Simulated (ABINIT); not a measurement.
# B2Ru (Pmmn) in ABINIT: relaxation of cell and atoms with LDA

Aim: the relaxation of cell and atoms of B2Ru with LDA.

Program: ABINIT 10.8.3 (patched build). These are calculated values, not measurements. Logs are shortened: lines on timing, memory, paths and dates and some standing lists are left out, and cuts for length are marked. The log counts tension as positive stress, the text compression.

## 1. The crystal as given

The structure is orthorhombic, space group Pmmn (No. 59). Conventional cell: a = 2.865 Å, b = 4.645 Å, c = 4.045 Å, α = 90.00°, β = 90.00°, γ = 90.00°. Around Ru (site symmetry mm2) lie 8 B at 2.16 to 2.25 Å. Around B (site symmetry m) lie 3 B at 1.77 to 1.90 Å.

## 2. Relaxation of cell and atoms, LDA

Contents of run.abi:

```
# Pseudopotentials
pp_dirpath "./"
pseudos "Ru.LDA_PW-JTH.xml, B.LDA_PW-JTH.xml"

# Structure
acell 3*1.0 Angstrom
rprim
     2.8650000000     0.0000000000     0.0000000000
     0.0000000000     4.6450000000     0.0000000000
     0.0000000000     0.0000000000     4.0450000000
ntypat 2
znucl 44 5
natom 6
typat 1 1 2 2 2 2
xcart
     2.7070326735     4.3888889244     1.1527064799
     0.0000000000     0.0000000000     6.4912356943
     2.7070326735     6.0654444936     4.8844790493
     2.7070326735     2.7123333553     4.8844790493
     0.0000000000     1.6765555691     2.7594631249
     0.0000000000     7.1012222797     2.7594631249
chkprim 0
chksymtnons 0
tolsym 1.0e-6

# Plane-wave basis
ecut 15.0
pawecutdg 30.0
pawovlp -1

# k points
kptopt 1
ngkpt 9 6 7
nshiftk 1
shiftk 0.0 0.0 0.0

# Exchange and correlation
ixc 7

# Bands and occupations
nband 27
occopt 3
tsmear 0.05 eV

# SCF cycle
nstep 100
tolvrs 1.0e-9

# Output
iomode 3
prtwf 0
prtden 0
prteig 0
prtebands 0
enunit 1

# Relaxation
ionmov 2
ntime 60
tolmxf 0.0001
optcell 2
dilatmx 1.08
ecutsm 0.5
```

Potentials or basis: JTH PAW LDA v2.0.

Command:

```console
> abinit run.abi > log 2>&1
```

run.abo:

```text
.Version 10.8.3 of ABINIT
 Symmetries : space group Pm m n (# 59); Bravais oP (primitive ortho.)
================================================================================
 Values of the parameters that define the memory need of the present run
     intxc =       0    ionmov =       2      iscf =      17    lmnmax =      18
     lnmax =       6     mgfft =      36  mpssoang =       3    mqgrid =    3001
     natom =       6  nloc_mem =       2    nspden =       1   nspinor =       1
    nsppol =       1      nsym =       8    n1xccc =       1    ntypat =       2
    occopt =       3   xclevel =       1
       mpw =        1286          nfft =       25920          nkpt =          80
 PAW method is used; the additional fine FFT grid is defined by:
   mgfftf=        48    nfftf =     64800
================================================================================
================================================================================

--------------------------------------------------------------------------------
------------- Echo of variables that govern the present computation ------------
--------------------------------------------------------------------------------
 -outvars: echo values of preprocessed input variables --------
            acell      1.8897261259E+00  1.8897261259E+00  1.8897261259E+00 Bohr
              amu      1.01070000E+02  1.08110000E+01
          chkprim           0
      chksymtnons           0
          dilatmx      1.08000000E+00
             ecut      1.50000000E+01 Hartree
           ecutsm      5.00000000E-01 Hartree
           enunit           1
           ionmov           2
                       outvar_i_n : Printing only first  50 k-points.
              ixc           7
                       outvar_i_n : Printing only first  50 k-points.
         kptrlatt        9    0    0      0    6    0      0    0    7
          kptrlen      4.87265882E+01
            natom           6
            nband          27
            ngfft          24      36      30
          ngfftdg          30      48      45
             nkpt          80
            nstep         100
             nsym           8
            ntime          60
           ntypat           2
                       prtocc : prtvol=0, do not print more k-points.
           occopt           3
          optcell           2
        pawecutdg      3.00000000E+01 Hartree
          pawovlp     -1.0000000000E+00
           prtden           0
        prtebands           0
           prteig           0
            prtwf           0
            rprim      2.8650000000E+00  0.0000000000E+00  0.0000000000E+00
                       0.0000000000E+00  4.6450000000E+00  0.0000000000E+00
                       0.0000000000E+00  0.0000000000E+00  4.0450000000E+00
          spgroup          59
           tolmxf      1.00000000E-04
           tolsym      1.00000000E-06
           tolvrs      1.00000000E-09
           tsmear      1.83746611E-03 Hartree
            typat      1  1  2  2  2  2
           useylm           1
                       outvars : Printing only first  50 k-points.
           xangst      1.4324999995E+00  2.3224999992E+00  6.0998599961E-01
                      -4.9290165824E-10 -7.9927570854E-10  3.4350139977E+00
                       1.4324999995E+00  3.2096949994E+00  2.5847549983E+00
                       1.4324999995E+00  1.4353049990E+00  2.5847549983E+00
                      -4.9290165824E-10  8.8719499939E-01  1.4602449990E+00
                      -4.9290165824E-10  3.7578049990E+00  1.4602449990E+00
            xcart      2.7070326744E+00  4.3888889259E+00  1.1527064799E+00
                      -9.3144914108E-10 -1.5104121882E-09  6.4912356943E+00
                       2.7070326744E+00  6.0654444965E+00  4.8844790493E+00
                       2.7070326744E+00  2.7123333553E+00  4.8844790493E+00
                      -9.3144914108E-10  1.6765555691E+00  2.7594631249E+00
                      -9.3144914108E-10  7.1012222827E+00  2.7594631249E+00
             xred      4.9999999983E-01  4.9999999983E-01  1.5079999990E-01
                      -1.7204246361E-10 -1.7207227310E-10  8.4919999943E-01
                       4.9999999983E-01  6.9099999987E-01  6.3899999957E-01
                       4.9999999983E-01  3.0899999979E-01  6.3899999957E-01
                      -1.7204246361E-10  1.9099999987E-01  3.6099999976E-01
                      -1.7204246361E-10  8.0899999979E-01  3.6099999976E-01
            znucl       44.00000    5.00000

================================================================================
[... 1575 lines left out ...]

 ----iterations are completed or convergence reached----

 Mean square residual over all n,k,spin=   23.080E-10; max=  18.370E-07
 reduced coordinates (array xred) for    6 atoms
       0.499999999828      0.499999999828      0.151073965499
      -0.000000000172     -0.000000000172      0.848926033835
       0.499999999828      0.695637294188      0.636966428075
       0.499999999828      0.304362705467      0.636966428075
      -0.000000000172      0.195637294188      0.363033571259
      -0.000000000172      0.804362705467      0.363033571259
 rms dE/dt=  1.0346E-04; max dE/dt=  1.9774E-04; dE/dt below (all hartree)
    1       0.000000000000     -0.000000000000     -0.000197738222
    2       0.000000000000      0.000000000000      0.000197738222
    3      -0.000000000000      0.000054557865      0.000160135118
    4      -0.000000000000     -0.000054557865      0.000160135118
    5       0.000000000000      0.000054557865     -0.000160135118
    6       0.000000000000     -0.000054557865     -0.000160135118

 cartesian coordinates (angstrom) at end:
    1      1.41546994027018     2.29776134355871     0.60481672946011
    2     -0.00000000048704    -0.00000000079076     3.39863103243913
    3      1.41546994027018     3.19681696854809     2.55006182258027
    4      1.41546994027018     1.39870571856934     2.55006182258027
    5     -0.00000000048704     0.89905562419861     1.45338593931897
    6     -0.00000000048704     3.69646706291881     1.45338593931897

 cartesian forces (hartree/bohr) at end:
    1     -0.00000000000000     0.00000000000000     0.00002613711151
    2     -0.00000000000000    -0.00000000000000    -0.00002613711151
    3      0.00000000000000    -0.00000628237107    -0.00002116671935
    4      0.00000000000000     0.00000628237107    -0.00002116671935
    5     -0.00000000000000    -0.00000628237107     0.00002116671935
    6     -0.00000000000000     0.00000628237107     0.00002116671935
 frms,max,avg= 1.3573442E-05 2.6137112E-05   0.000E+00  0.000E+00  0.000E+00 h/b

 cartesian forces (eV/Angstrom) at end:
    1     -0.00000000000000     0.00000000000000     0.00134402431256
    2     -0.00000000000000    -0.00000000000000    -0.00134402431256
    3      0.00000000000000    -0.00032305250915    -0.00108843647135
    4      0.00000000000000     0.00032305250915    -0.00108843647135
    5     -0.00000000000000    -0.00032305250915     0.00108843647135
    6     -0.00000000000000     0.00032305250915     0.00108843647135
 frms,max,avg= 6.9797446E-04 1.3440243E-03   0.000E+00  0.000E+00  0.000E+00 e/A
 length scales=  5.349701054972  8.684279287036  7.565419834413 bohr
              =  2.830939881514  4.595522688699  4.003447764569 angstroms
 Fermi (or HOMO) energy (eV) =  12.27026   Average Vxc (eV)= -12.92797
 Eigenvalues (   eV  ) for nkpt=  80  k points:
 kpt#   1, nband= 27, wtk=  0.00265, kpt=  0.0000  0.0000  0.0000 (reduced coord)
 -61.23098  -61.19466  -31.60220  -31.55730  -31.39533  -31.12898  -31.06785  -30.99417
  -1.91882    2.16649    3.21489    5.23581    5.66566    6.84626    7.70906    8.11774
   8.16739    8.88189    9.12181   10.01109   10.40641   11.03777   12.25415   14.12501
  16.33277   16.45520   16.77854
 prteigrs : prtvol=0 or 1, do not print more k-points.

--- !EnergyTerms
iteration_state     : {dtset: 1, itime: 12, icycle: 1, }
comment             : Components of total free energy in Hartree
kinetic             :  3.01518718404730E+01
hartree             :  3.98674972187649E+01
xc                  : -1.24661207261188E+01
Ewald energy        : -1.61946604813242E+02
psp_core            :  9.89959644115691E+00
local_psp           : -1.22640443756336E+02
PAW spherical_terms :  1.36845660226279E+01
internal            : -2.03449637772674E+02
'-kT*entropy'       : -4.45790640602840E-04
total_energy        : -2.03450083563314E+02
total_energy_eV     : -5.53615880561845E+03
...

--- !EnergyTermsDC
iteration_state     : {dtset: 1, itime: 12, icycle: 1, }
comment             : '"Double-counting" decomposition of free energy'
band_energy         : -1.59315032866443E+01
Ewald energy        : -1.61946604813242E+02
psp_core            :  9.89959644115691E+00
xc_dc               : -3.62922244680992E+01
PAW spherical_terms :  8.21093168909142E-01
internal            : -2.03449642957919E+02
'-kT*entropy'       : -4.45790640602840E-04
total_energy_dc     : -2.03450088748560E+02
total_energy_dc_eV  : -5.53615894671617E+03
...

--- !EnergyTermsWithPAWCore
iteration_state     : {dtset: 1, itime: 12, icycle: 1, }
comment             : 'Components of total free energy, including PAW core contributions'
Total energy        : -9.15190900799488E+03
Total energy DC     : -9.15190901318012E+03
Total energy (eV)   : -2.49036130904621E+05
Total energy DC (eV): -2.49036131045719E+05
...

 rms coord change=  2.3887E-03   atom, delta coord (reduced):
     1        0.000000000000      0.000000000000      0.000273965595
     2        0.000000000000      0.000000000000     -0.000273965595
     3        0.000000000000      0.004637294319     -0.002033571498
     4        0.000000000000     -0.004637294319     -0.002033571498
     5        0.000000000000      0.004637294319      0.002033571498
     6        0.000000000000     -0.004637294319      0.002033571498

 Cartesian components of stress tensor (hartree/bohr^3)
  sigma(1 1)= -3.38299195E-07  sigma(3 2)=  0.00000000E+00
  sigma(2 2)= -2.53943989E-07  sigma(3 1)=  0.00000000E+00
  sigma(3 3)=  4.81709917E-07  sigma(2 1)=  0.00000000E+00

-Cartesian components of stress tensor (GPa)         [Pressure=  1.0840E-03 GPa]
- sigma(1 1)= -9.95310596E-03  sigma(3 2)=  0.00000000E+00
- sigma(2 2)= -7.47129011E-03  sigma(3 1)=  0.00000000E+00
- sigma(3 3)=  1.41723951E-02  sigma(2 1)=  0.00000000E+00

== END DATASET(S) ==============================================================
================================================================================

 -outvars: echo values of variables after computation  --------
            acell      5.3497010550E+00  8.6842792870E+00  7.5654198344E+00 Bohr
           etotal     -2.0345008875E+02
            fcart     -0.0000000000E+00  9.3017916657E-29  2.6137111509E-05
                      -0.0000000000E+00 -9.3017916657E-29 -2.6137111509E-05
                       9.4373680726E-30 -6.2823710673E-06 -2.1166719349E-05
                       9.4373680726E-30  6.2823710673E-06 -2.1166719349E-05
                      -9.4373680726E-30 -6.2823710673E-06  2.1166719349E-05
                      -9.4373680726E-30  6.2823710673E-06  2.1166719349E-05
           strten     -3.3829919536E-07 -2.5394398923E-07  4.8170991697E-07
                       0.0000000000E+00  0.0000000000E+00  0.0000000000E+00
           xangst      1.4154699403E+00  2.2977613436E+00  6.0481672946E-01
                      -4.8704187154E-10 -7.9076203503E-10  3.3986310324E+00
                       1.4154699403E+00  3.1968169685E+00  2.5500618226E+00
                       1.4154699403E+00  1.3987057186E+00  2.5500618226E+00
                      -4.8704187154E-10  8.9905562420E-01  1.4533859393E+00
                      -4.8704187154E-10  3.6964670629E+00  1.4533859393E+00
             xred      4.9999999983E-01  4.9999999983E-01  1.5107396550E-01
                      -1.7204246361E-10 -1.7207227308E-10  8.4892603383E-01
                       4.9999999983E-01  6.9563729419E-01  6.3696642807E-01
                       4.9999999983E-01  3.0436270547E-01  6.3696642807E-01
                      -1.7204246361E-10  1.9563729419E-01  3.6303357126E-01
                      -1.7204246361E-10  8.0436270547E-01  3.6303357126E-01
 Calculation completed.
```

Wall time 15 min (1 thread of Arm Neoverse V2, shared host); peak memory 0.15 GiB.

Results:

```
Free energy                            : -5536.1589 eV
Relaxed volume                         : 8.68 Å³/atom
Relaxed cell                           : a = 2.831 Å, b = 4.596 Å, c = 4.003 Å, α = 90.00°, β = 90.00°, γ = 90.00°
Space group after relaxing (to 0.05 Å) : Pmmn (No. 59)
Energy gained by relaxing              : 13.3 meV/atom
Ionic steps                            : 12
Pressure after relaxing                : 0.0 GPa
Band gap on the k mesh                 : none (metal or under the smearing width)
```

The path:
```
step  energy change (eV)  largest force (eV/Å)  pressure (GPa)  volume (Å³)
   1              0.0000                0.4642          -10.24        53.83
   2             -0.0673                0.3517           -0.28        52.16
   3             -0.0737                0.2309            0.51        52.01
   4             -0.0773                0.0888            0.34        52.02
   5             -0.0784                0.0454            0.12        52.05
   6             -0.0796                0.0382           -0.14        52.11
   7             -0.0798                0.0271           -0.11        52.11
   8             -0.0799                0.0142           -0.03        52.10
   9             -0.0799                0.0061            0.00        52.09
  10             -0.0799                0.0047            0.01        52.08
  11             -0.0799                0.0029            0.01        52.08
  12             -0.0799                0.0013            0.00        52.08
```

Final structure:
```xyz
6
Lattice="2.8309 0.0000 0.0000 0.0000 4.5955 0.0000 0.0000 0.0000 4.0034" Properties=species:S:1:pos:R:3 pbc="T T T"
Ru    1.4155    2.2978    0.6048
Ru    0.0000    0.0000    3.3986
B     1.4155    3.1968    2.5501
B     1.4155    1.3987    2.5501
B     0.0000    0.8991    1.4534
B     0.0000    3.6965    1.4534
```

Caveat: the atomic spheres overlap. LDA usually gives volumes a few per cent too small.
